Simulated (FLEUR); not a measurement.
CdSe: equation of state with revPBE

Crystal: CdSe.

```
CELL_PARAMETERS angstrom
0.00000 3.07027 3.07027
3.07027 0.00000 3.07027
3.07027 3.07027 0.00000
ATOMIC_POSITIONS crystal
Cd 0.00000 0.00000 0.00000
Se 0.25000 0.25000 0.25000
```

Measurements of this composition are mostly on another form, of space group No. 186.

```yaml
Program: FLEUR MaX-R8.1 (later development tree)
Task: equation of state
Functional: revPBE
Potentials_or_basis: all-electron
Basis: FLAPW
Kmax: 4.73 1/bohr
k_mesh: 8 × 8 × 8
Occupations: fermi-dirac, width 0.05 eV
Spin: no spin polarisation
```

| Property | Result |
| --- | --- |
| Equilibrium volume | 30.68 Å³/atom (rough: see the caveat) |
| Bulk modulus | 41 GPa (rough) |

Energy against volume, from the lowest point:
```
volume (Å³/atom)  energy (meV/atom)
          27.206              62.37
          27.784              41.65
          28.942              13.88
          30.100               1.45
          30.679               0.00
```

Caveat: the minimum lies near or beyond the end of the volumes run.
